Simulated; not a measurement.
# FeO (Wuestite) (Fm-3m): a series of runs

One crystal, FeO (Wuestite), is run at these levels: PBEsol, PBE; tasks: relaxation of cell and atoms, single point.

All numbers are computed with an electronic-structure code; they aren't measurements. Logs are shortened: lines on timing, memory, paths and dates and some standing lists are left out, and cuts for length are marked.

**1. The crystal as given**

Symmetry: Fm-3m, No. 225, cubic system. Conventional cell: a = 4.311 Å, b = 4.311 Å, c = 4.311 Å, α = 90.00°, β = 90.00°, γ = 90.00°. Fe (site symmetry m-3m) is surrounded by 6 O at 2.16 Å. Around O (site symmetry m-3m) lie 6 Fe at 2.16 Å.

**2. Relaxation of cell and atoms, PBEsol, collinear spin, ferromagnetic start, target pressure 30 GPa, at which the enthalpy is minimised**

input.yaml

```yaml
crystal:
  lattice:
    - [0.0, 2.1554, 2.1554]
    - [2.1554, 0.0, 2.1554]
    - [2.1554, 2.1554, 0.0]
  atoms:
    - { symbol: Fe, position: [0.0, 0.0, 0.0], spin: 3.0 }
    - { symbol: O, position: [0.5, 0.5, 0.5] }
kpoints:
  mp_grid: { grid: [11, 11, 11] }
scf:
  occupations: { method: fermi_dirac, width: 0.05 }
hamiltonian:
  xc: pbesol
  pseudopotentials: { kind: all_electron, lapw: { basis_error: 0.001 } }
magnetization:
  spin_polarized: true
output:
  forces: true
  stress: true
relax:
  f_tol: 0.005
  max_steps: 60
  cell: { p_target: 30 }
```

Potentials or basis: all-electron LAPW, scalar-relativistic.

Launch:

```bash
$ dft run input.yaml --threads 2 --pin off --max-ram 6144MiB --backend cpu --events-out ev --progress --plain --runs-dir out
```

What it wrote:

```text
Warning: RAYON_NUM_THREADS=2 ignored (pool sized by the plan → 2); use --threads N
The last accepted step is kept in <dir> (removed where the run ends without a failure and the disk answers)
LAPW: plane waves up to 9.893 Å⁻¹, error target 1.0e-3 eV per atom; small_component_spin mean_spin; O in spheres of 0.950 Å, 8 of its electrons in bands, Dirac shells []; Fe in spheres of 1.141 Å, 16 of its electrons in bands, Dirac shells [] (how accurate: hamiltonian.pseudopotentials.lapw.basis_error, Limitations)
Engine: dft, aarch64-unknown-linux-gnu
Pseudopotentials: kind: all_electron
Pseudopotential: Fe, LAPW, valence charge 16, lapw/all_electron/scalar/gaussian/Fe, Koelling and Harmon's equation, gaussian nucleus
Pseudopotential: O, LAPW, valence charge 8, lapw/all_electron/scalar/gaussian/O, Koelling and Harmon's equation, gaussian nucleus
Functional definition: PBEsol
  exchange = pbesol_x
  correlation = pbesol_c
Crystal: 2 atoms, lattice volume = 20.027 Å³
Basis set: ecut = 372.9041257137593 eV, 331 PW (Γ), exchange–correlation at level 2
Bands: 18, of which v1, the nominal top of the filled ones, is band 12 counted from 1 (11 counted from 0)
Symmetry: 48 space group operations
Space group: Fm-3m (ITA 225), of the structure as read, at distance tolerance 2.7e-5 Å
Magnetic group: BNS 225.116 (UNI 1618), of the structure as read, at distance tolerance 2.7e-5 Å
k-points: 56 of 1331
Non-local potential: Fe, projectors of the file, none
Non-local potential: O, projectors of the file, none
Initial density: superposition of atomic densities (chi_scale 0.1, normalization cell, long waves kept (reshape's long-wave potential 0.00 eV rms))
Starting moments: Σ|m| = 3 μB on 1 of 2 sites
Initial wavefunctions: plane waves of lowest kinetic energy (no species holds an atomic orbital)
Functional: x = pbesol(κ = 0.804, μ = 0.12345679012345678), c = pbesol(β = 0.046)
iter 1 solved again at ethr=5.97e-3 eV; its pass at ethr=1.00e-1 eV (dr2=1.43e0 eV) is discarded
SCF iter   1: F=—  HF=-36643.514220 eV  |F-HF|=—  |Δ(HF+E_count)|=         —  Δρ=4.82e-2 (↑4.79e-2 ↓4.82e-2)  dr2=1.43e0  dr2_m=1.32e-1  M=3.650 μB ∫|m|=3.650 μB  β_m=0.30  ethr=5.97e-3  ⟨swp⟩=2.0  Hψ=12987  notcnv=0
Mixer restart at iter 1: flushing history
preconditioner: auto → none  [metal: Δε(μ)=0.015 eV  Ē_g=13.506 eV  σ=0.050 eV  W_gap=0.08  n_scr=8 (ndim 8)  ℏωp=31.0 eV  f_vac=0.000  D(μ)=2.80/eV (n_scr^D=50)  sad-step TF]
SCF iter   2: F=—  HF=-36643.168975 eV  |F-HF|=—  |Δ(HF+E_count)|=   3.45e-1  Δρ=2.89e-2 (↑2.89e-2 ↓2.50e-2)  dr2=3.34e-1  dr2_m=7.01e-2  M=3.677 μB ∫|m|=3.678 μB  β_m=0.46  ethr=5.97e-3  ⟨swp⟩=2.0  Hψ=6030  notcnv=0
[... 68 lines left out ...]
SCF iter   4: F=-36643.223666 eV  HF=-36643.223666 eV  |F-HF|=8.10e-9  |Δ(HF+E_count)|=   1.49e-8  Δρ=5.18e-6 (↑2.24e-6 ↓5.18e-6)  dr2=4.16e-9  dr2_m=1.56e-9  M=3.678 μB ∫|m|=3.687 μB  ethr=2.87e-11  ⟨swp⟩=2.9  Hψ=5775  notcnv=0
SCF 5 converged in 4 iterations: F = -36643.223666 eV  dr2 = 4.16e-9
relax step   5: F+E_penalty+E_count = -36643.22366646 eV  Δ(F+E_penalty+E_count) = -1.238e-3 eV  max|allowed force component| = 1.923e-30 eV/Å  Δτ_max = 0.0000 Å  P = +30.002 GPa  Ω = 16.790 Å³  (4 SCF iters, accepted)
iter 1 solved again at ethr=1.00e-12 eV; its pass at ethr=1.00e-1 eV (dr2=8.96e-11 eV) is discarded
SCF iter   1: F=—  HF=-36643.223666 eV  |F-HF|=—  |Δ(HF+E_count)|=         —  Δρ=1.60e-6 (↑1.10e-6 ↓1.60e-6)  dr2=8.96e-11  dr2_m=2.71e-10  M=3.678 μB ∫|m|=3.687 μB  β_m=0.65  ethr=5.63e-12 (applied; sched 1.00e-12)  ⟨swp⟩=4.0  Hψ=9557  notcnv=0
preconditioner: auto → none  [metal: Δε(μ)=0.028 eV  Ē_g=15.097 eV  σ=0.050 eV  W_gap=0.14  n_scr=0 (ndim 8)  ℏωp=33.9 eV  f_vac=0.000  D(μ)=1.88/eV (n_scr^D=26)]
SCF iter   2: F=—  HF=-36643.223666 eV  |F-HF|=—  |Δ(HF+E_count)|=   5.97e-9  Δρ=1.88e-6 (↑1.35e-6 ↓1.88e-6)  dr2=1.06e-10  dr2_m=3.87e-10  M=3.678 μB ∫|m|=3.687 μB  β_m=0.65  ethr=5.96e-12 (applied; sched 1.00e-12)  ⟨swp⟩=2.9  Hψ=5761  notcnv=0
SCF iter   3: F=-36643.223666 eV  HF=-36643.223666 eV  |F-HF|=2.13e-9  |Δ(HF+E_count)|=   2.93e-9  Δρ=3.29e-6 (↑1.61e-6 ↓3.29e-6)  dr2=1.39e-9  dr2_m=7.37e-10  M=3.678 μB ∫|m|=3.687 μB  ethr=5.74e-12 (applied; sched 1.00e-12)  ⟨swp⟩=2.1  Hψ=5449  notcnv=0
SCF 6 converged in 3 iterations: F = -36643.223666 eV  dr2 = 1.39e-9
relax step   6: F+E_penalty+E_count = -36643.22366622 eV  Δ(F+E_penalty+E_count) = +2.397e-7 eV  max|allowed force component| = 1.676e-30 eV/Å  Δτ_max = 0.0000 Å  P = +30.003 GPa  Ω = 16.790 Å³  stress off target by 2.59e-3 GPa  SCF on the basis re-selected at this cell (its energy is not comparable with the rows above)  (3 SCF iters)
basis re-selected at this cell: Δ(F+E_penalty+E_count) = +2.397e-7 eV, ΔP = +0.000 GPa vs the last step (what re-selecting the basis moved, after the strain that the cell walked since its last selection, with what the two solves' SCF thresholds leave and, on support functions, any second-order correction that the steps lacked; it is no measure of the basis error at this ecutwfc). This SCF's stress stands 2.59e-3 GPa from its target on what of the cell is left free (relax.cell.stress_tol is 5.00e-2 GPa) and its largest allowed force component is 1.68e-30 eV/Å (relax.f_tol is 5.00e-3 eV/Å): within both
SCF converged after 3 iterations
Magnetization: 3.6785 μB (13.8392 up, 10.1608 down)
Absolute magnetization: 3.6870 μB (∫|ρ↑−ρ↓|)
Spin contamination: 0.0137 ħ² per cell (⟨S²⟩ above its minimum at these occupations)
Per-site moments (μB) at R_I (Å): [(3.297489695579273, 1.0759772098830878), (0.2846378548010211, 0.8954473631970611)]
Free energy (F): -36643.223666 eV
Harris-Foulkes:  -36643.223666 eV  (|F-HF|=2.13e-9)
Internal energy: -36643.208344 eV  (E = F + TS)
E sigma→0 (E₀):  -36643.216005 eV
Entropy (-TS):   -0.015322 eV (-7.661 meV/atom)
Fermi energy:    18.242350 eV
--- Per-component energies (eV) ---
  E_band       = -1169.071921
  E_kinetic    = 37120.639858
  E_xc         = -1719.619791
  E_electrostatic = -72044.228411  (all electrons and nuclei)
  E_smearing   = -0.015322  (= −TS)
  E_closure    = 0.000000  (closes the sum)
  E_atoms      = -36626.719027  (free atoms, spherical and without spin; not in F)
  Σ components = -36643.223666   (vs F -36643.223666, Δ=0.00e0)
  Basis errors (estimates in eV, not in F): energy 3.9e-4 per atom: plane waves 3.6e-4 (2.1e-4 summed), levels above the bands 1.5e-121, relativity 2.4e-8, radial functions 3.0e-5, core shells 3.3e-7; eigenvalues (radial functions only) 4.2e-5; not estimated: angular momenta, meshes, grids; target (lapw.basis_error) 1.0e-3; muffin-tin radii O 0.895 Å, Fe 1.076 Å
--- Forces (eV/Å), atoms counted from 1 ---
  atom   1  Fe    -0.00000000    -0.00000000     0.00000000
  atom   2  O      0.00000000    -0.00000000    -0.00000000
  max |Σ_I F_I| component: 1.12e-30 eV/Å
--- Stress (GPa, compression-positive) ---
       30.002588      -0.000000      -0.000000
       -0.000000      30.002588       0.000000
       -0.000000       0.000000      30.002588
  P = ⅓ Tr σ = 30.0026 GPa (300.026 kbar)
--- Relaxed structure (5 steps of the walk, 5 accepted, 1 SCFs on fresh bases) ---
  F+E_penalty+E_count = -36643.22366622 eV   max|allowed force component| = 1.676e-30 eV/Å   (the final SCF, on the basis selected at the relaxed cell)
  cell:  # Å, volume = 16.7902 Å³
    - [-2.197379188201394e-34, 2.032396497378005, 2.032396497378005]
    - [2.032396497378005, 2.0660141279783048e-34, 2.032396497378005]
    - [2.032396497378005, 2.032396497378005, -2.0341680537575364e-34]
  atoms:
    - { symbol: Fe, position: [5.956914244493609e-34, -2.978457122246795e-34, -5.3612228200442435e-34] }
    - { symbol: O, position: [0.5, 0.5, 0.5] }
```

Wall time 43 s (2 threads of Arm Neoverse V1, shared host); peak memory 0.39 GiB.

What came out:

| Property | Result |
| --- | --- |
| Free energy | -36643.2237 eV |
| Relaxed volume | 8.40 Å³/atom |
| Relaxed cell | a = 2.874 Å, b = 2.874 Å, c = 2.874 Å, α = 60.00°, β = 60.00°, γ = 60.00° |
| Space group after relaxing (to 0.05 Å) | Fm-3m (No. 225) |
| Energy change on relaxing (the enthalpy is what falls) | +92.8 meV/atom |
| Ionic steps | 6 |
| Pressure after relaxing | 30.0 GPa |
| Net moment | 3.68 μB per cell |
| Absolute moment | 3.69 μB per cell |
| Site moments | Fe +3.30; O +0.28 μB |

Step by step:
| step | energy change (eV) | largest force (eV/Å) | volume (Å³) |
| --- | --- | --- | --- |
| 1 | 0.0000 | 0.0000 | 20.03 |
| 2 | 0.0674 | 0.0000 | 17.56 |
| 3 | 0.1930 | 0.0000 | 16.75 |
| 4 | 0.1869 | 0.0000 | 16.78 |
| 5 | 0.1857 | 0.0000 | 16.79 |
| 6 | 0.1857 | 0.0000 | 16.79 |

Final structure:
```
CELL_PARAMETERS angstrom
0.00000 2.03240 2.03240
2.03240 0.00000 2.03240
2.03240 2.03240 0.00000
ATOMIC_POSITIONS crystal
Fe 0.00000 0.00000 0.00000
O 0.50000 0.50000 0.50000
```

Caveat: the volume moved by over 15 %; a cell with one magnetic atom can't hold antiferromagnetic order, which such compounds often take.

**3. Single point, PBE, collinear spin, ferromagnetic start**

Changes to input.yaml since step 2:

```diff
@@ -11,5 +11,5 @@
 scf:
-  occupations: { method: fermi_dirac, width: 0.05 }
+  occupations: { method: gaussian, width: 0.011 }
 hamiltonian:
-  xc: pbesol
+  xc: pbe
   pseudopotentials: { kind: all_electron, lapw: { basis_error: 0.001 } }
@@ -20,5 +20,2 @@
   stress: true
-relax:
-  f_tol: 0.005
-  max_steps: 60
-  cell: { p_target: 30 }
+  eigenvalues: true
```

Potentials or basis: all-electron LAPW, scalar-relativistic.

Launch:

```bash
$ dft run input.yaml --threads 2 --pin off --max-ram 6144MiB --backend cpu --events-out ev --progress --plain --runs-dir out
```

Run time: 9.9 s. Hardware: 2 threads of Arm Neoverse V2, shared host; peak memory 0.42 GiB.

It converged, with:

```
Free energy            : -36681.6876 eV
Pressure               : -0.4 GPa
Band gap on the k mesh : none (metal or under the smearing width)
Net moment             : 4.00 μB per cell
Absolute moment        : 4.01 μB per cell
Site moments           : Fe +3.62; O +0.32 μB
```

Levels at points of the mesh, in eV from the Fermi level:
Spin up:
```csv
k point,band 12,band 13,band 14,band 15,band 16,band 17
"(0.00, 0.00, 0.00)",-3.87,-3.69,-3.69,0.01,15.22,16.94
```
Spin down:
```csv
k point,band 7,band 8,band 9,band 10,band 11,band 12,band 13,band 14
"(0.00, 0.00, 0.00)",-3.33,-3.33,-3.33,-0.74,-0.74,-0.74,0.23,0.23
```

Caveat: a cell with one magnetic atom can't hold antiferromagnetic order, which such compounds often take; semilocal functionals often make such compounds metallic where correlation or magnetic order opens a gap, which also shifts bond lengths.

**4. Single point, PBE, collinear spin, ferromagnetic start**

Changes to input.yaml since step 3:

```diff
@@ -11,3 +11,3 @@
 scf:
-  occupations: { method: gaussian, width: 0.011 }
+  occupations: { method: gaussian, width: 0.024 }
 hamiltonian:
```

Potentials or basis: all-electron LAPW, scalar-relativistic.

Launch:

```bash
$ dft run input.yaml --threads 2 --pin off --max-ram 6144MiB --backend cpu --events-out ev --progress --plain --runs-dir out
```

What it wrote:

```text
Warning: RAYON_NUM_THREADS=2 ignored (pool sized by the plan → 2); use --threads N
LAPW: plane waves up to 9.575 Å⁻¹, error target 1.0e-3 eV per atom; small_component_spin mean_spin; O in spheres of 0.981 Å, 8 of its electrons in bands, Dirac shells []; Fe in spheres of 1.174 Å, 16 of its electrons in bands, Dirac shells [] (how accurate: hamiltonian.pseudopotentials.lapw.basis_error, Limitations)
[... 4 set-up lines as earlier in the session ...]
Functional definition: PBE
  parameter kappa = 0.804
  parameter beta = 0.06672455060314922
  exchange = pbe_x(kappa = kappa, mu = beta*pi^2/3)
  correlation = pbe_c(beta = beta)
Crystal: 2 atoms, lattice volume = 20.027 Å³
Basis set: ecut = 349.33656391576795 eV, 307 PW (Γ), exchange–correlation at level 2
Bands: 18, of which v1, the nominal top of the filled ones, is band 12 counted from 1 (11 counted from 0)
[... 2 set-up lines as earlier in the session ...]
Magnetic group: BNS 225.116 (UNI 1618), of the structure as read, at distance tolerance 2.7e-5 Å
k-points: 56 of 1331
[... 3 set-up lines as earlier in the session ...]
Starting moments: Σ|m| = 3 μB on 1 of 2 sites
[... 1 set-up line as earlier in the session ...]
Functional: x = pbe(κ = 0.804, μ = 0.2195149727645171), c = pbe(β = 0.06672455060314922)
iter 1 solved again at ethr=7.69e-3 eV; its pass at ethr=1.00e-1 eV (dr2=1.85e0 eV) is discarded
SCF iter   1: F=—  HF=-36682.791020 eV  |F-HF|=—  |Δ(HF+E_count)|=         —  Δρ=6.45e-2 (↑5.58e-2 ↓6.45e-2)  dr2=1.84e0  dr2_m=2.93e-1  M=4.002 μB ∫|m|=4.002 μB  β_m=0.30  ethr=7.69e-3  ⟨swp⟩=2.0  Hψ=13098  notcnv=0
Mixer restart at iter 1: flushing history
preconditioner: auto → none  [insulator: Δε(μ)=0.032 eV  Ē_g=14.111 eV  σ=0.024 eV  W_gap=0.53  n_scr=8 (ndim 8)  ℏωp=31.0 eV  f_vac=0.000  D(μ)=1.19/eV (n_scr^D=14)  ε∞_Penn≈5.8]
iter 2 solved again at ethr=2.15e-4 eV; its pass at ethr=7.68e-3 eV (dr2=5.16e-2 eV) is discarded
SCF iter   2: F=—  HF=-36681.721065 eV  |F-HF|=—  |Δ(HF+E_count)|=    1.07e0  Δρ=2.95e-2 (↑2.95e-2 ↓2.47e-2)  dr2=5.16e-2  dr2_m=1.24e-1  M=4.000 μB ∫|m|=4.001 μB  β_m=0.40  ethr=2.15e-4  ⟨swp⟩=2.0  Hψ=10301  notcnv=0
SCF iter   3: F=—  HF=-36681.678937 eV  |F-HF|=—  |Δ(HF+E_count)|=         —  Δρ=1.53e-2 (↑1.49e-2 ↓1.53e-2)  dr2=6.27e-2  dr2_m=2.99e-2  M=4.002 μB ∫|m|=4.006 μB  β_m=0.40  ethr=2.15e-4  ⟨swp⟩=3.0  Hψ=6400  notcnv=0
Mixer restart at iter 3: flushing history
SCF iter   4: F=—  HF=-36681.680565 eV  |F-HF|=—  |Δ(HF+E_count)|=         —  Δρ=9.13e-3 (↑9.13e-3 ↓6.94e-3)  dr2=3.70e-3  dr2_m=1.12e-2  M=4.002 μB ∫|m|=4.008 μB  β_m=0.60  ethr=2.15e-4  ⟨swp⟩=2.0  Hψ=6045  notcnv=0
the basis was enlarged: its passes take 1.1 MiB over the memory plan, 2 of 2 planned eigensolver slots
SCF iter   5: F=—  HF=-36681.707841 eV  |F-HF|=—  |Δ(HF+E_count)|=   2.73e-2  Δρ=6.25e-3 (↑4.09e-3 ↓6.25e-3)  dr2=2.17e-2  dr2_m=8.65e-4  M=4.002 μB ∫|m|=4.012 μB  β_m=0.51  ethr=1.54e-5  ⟨swp⟩=3.0  Hψ=6763  notcnv=0
SCF iter   6: F=—  HF=-36681.687722 eV  |F-HF|=—  |Δ(HF+E_count)|=   2.01e-2  Δρ=4.03e-4 (↑4.03e-4 ↓2.94e-4)  dr2=8.80e-6  dr2_m=2.05e-5  M=4.001 μB ∫|m|=4.012 μB  β_m=0.60  ethr=1.54e-5  ⟨swp⟩=3.0  Hψ=6571  notcnv=0
SCF iter   7: F=—  HF=-36681.687849 eV  |F-HF|=—  |Δ(HF+E_count)|=   1.27e-4  Δρ=1.66e-4 (↑1.66e-4 ↓1.56e-4)  dr2=5.34e-7  dr2_m=4.58e-6  M=4.001 μB ∫|m|=4.013 μB  β_m=0.75  ethr=3.66e-8  ⟨swp⟩=3.0  Hψ=5949  notcnv=0
SCF iter   8: F=—  HF=-36681.687872 eV  |F-HF|=—  |Δ(HF+E_count)|=   2.35e-5  Δρ=2.11e-5 (↑1.53e-5 ↓2.11e-5)  dr2=3.46e-8  dr2_m=5.25e-8  M=4.001 μB ∫|m|=4.013 μB  β_m=0.75  ethr=2.22e-9  ⟨swp⟩=3.0  Hψ=6188  notcnv=0
SCF iter   9: F=—  HF=-36681.687872 eV  |F-HF|=—  |Δ(HF+E_count)|=   1.33e-7  Δρ=8.69e-6 (↑5.13e-6 ↓8.69e-6)  dr2=3.10e-8  dr2_m=2.94e-9  M=4.001 μB ∫|m|=4.013 μB  β_m=0.88  ethr=1.44e-10  ⟨swp⟩=3.0  Hψ=5978  notcnv=0
SCF iter  10: F=-36681.687872 eV  HF=-36681.687872 eV  |F-HF|=4.37e-11  |Δ(HF+E_count)|=   9.14e-8  Δρ=6.39e-7 (↑3.20e-7 ↓6.39e-7)  dr2=5.46e-11  dr2_m=3.46e-11  M=4.001 μB ∫|m|=4.013 μB  ethr=1.29e-10  ⟨swp⟩=2.5  Hψ=5552  notcnv=0
SCF 1 converged in 10 iterations: F = -36681.687872 eV  dr2 = 5.46e-11
SCF converged after 10 iterations
Magnetization: 4.0006 μB (14.0003 up, 9.9997 down)
Absolute magnetization: 4.0132 μB (∫|ρ↑−ρ↓|)
Spin contamination: 0.0111 ħ² per cell (⟨S²⟩ above its minimum at these occupations)
Per-site moments (μB) at R_I (Å): [(3.6244173226958676, 1.1744222656121064), (0.32057721864422994, 0.9809777022699308)]
Free energy (F): -36681.687872 eV
Harris-Foulkes:  -36681.687872 eV  (|F-HF|=4.37e-11)
Internal energy: -36681.687257 eV  (E = F + TS)
E sigma→0 (E₀):  -36681.687565 eV
Entropy (-TS):   -0.000616 eV (-0.308 meV/atom)
Fermi energy:    14.728774 eV
--- Per-component energies (eV) ---
  E_band       = -1249.356094
  E_kinetic    = 37155.169437
  E_xc         = -1756.446800
  E_electrostatic = -72080.409893  (all electrons and nuclei)
  E_smearing   = -0.000616  (= −TS)
  E_closure    = 0.000000  (closes the sum)
  E_atoms      = -36665.908118  (free atoms, spherical and without spin; not in F)
  Σ components = -36681.687872   (vs F -36681.687872, Δ=0.00e0)
  Basis errors (estimates in eV, not in F): energy 3.8e-4 per atom: plane waves 3.4e-4 (1.8e-4 summed), levels above the bands 0.0e0, relativity 4.4e-8, radial functions 4.3e-5, core shells 2.3e-8; eigenvalues (radial functions only) 5.4e-5; not estimated: angular momenta, meshes, grids; target (lapw.basis_error) 1.0e-3; muffin-tin radii O 0.981 Å, Fe 1.174 Å
--- Forces (eV/Å), atoms counted from 1 ---
  atom   1  Fe    -0.00000000     0.00000000    -0.00000000
  atom   2  O      0.00000000    -0.00000000     0.00000000
  max |Σ_I F_I| component: 7.23e-30 eV/Å
--- Stress (GPa, compression-positive) ---
       -0.359743       0.000000      -0.000000
        0.000000      -0.359743       0.000000
       -0.000000       0.000000      -0.359743
  P = ⅓ Tr σ = -0.3597 GPa (-3.597 kbar)
--- Band table (eV; the first three rows and the last of 112) ---
  k-point 0 ↑: bands = ["-492.5419", "-75.1778", "-41.2087", "-41.2087", "-41.2087", "-6.0599", "10.8489", "10.8489", "10.8489", "10.8526", "10.8526", "10.8526", "11.0387", "11.0387", "14.7324", "29.9438", "31.6659", "31.6659"]
  k-point 1 ↑: bands = ["-492.5419", "-75.1773", "-41.2129", "-41.2093", "-41.2093", "-5.9780", "9.9546", "10.0758", "10.0758", "10.9324", "10.9324", "11.2204", "11.8291", "11.8291", "15.3161", "28.6208", "31.4008", "31.4008"]
  k-point 2 ↑: bands = ["-492.5419", "-75.1762", "-41.2242", "-41.2108", "-41.2108", "-5.7505", "8.7072", "9.3252", "9.3252", "11.0943", "11.0943", "11.4399", "12.6855", "12.6855", "16.5074", "26.6044", "30.3823", "30.3823"]
  k-point 55 ↓: bands = ["-492.2671", "-71.0032", "-37.1795", "-37.1765", "-37.1589", "-4.2397", "8.4479", "8.5154", "9.2955", "14.5061", "14.8481", "15.4688", "15.8771", "16.6120", "23.4175", "24.3041", "24.3210", "27.7792"]
```

Wall time 9.8 s (2 threads of Arm Neoverse V2, shared host); peak memory 0.41 GiB.

Results:

| Property | Result |
| --- | --- |
| Free energy | -36681.6879 eV |
| Pressure | -0.4 GPa |
| Band gap on the k mesh | none (metal or under the smearing width) |
| Net moment | 4.00 μB per cell |
| Absolute moment | 4.01 μB per cell |
| Site moments | Fe +3.62; O +0.32 μB |

Caveat: a cell with one magnetic atom can't hold antiferromagnetic order, which such compounds often take; semilocal functionals often make such compounds metallic where correlation or magnetic order opens a gap, which also shifts bond lengths.

(Part 1 of 2 ends here.)
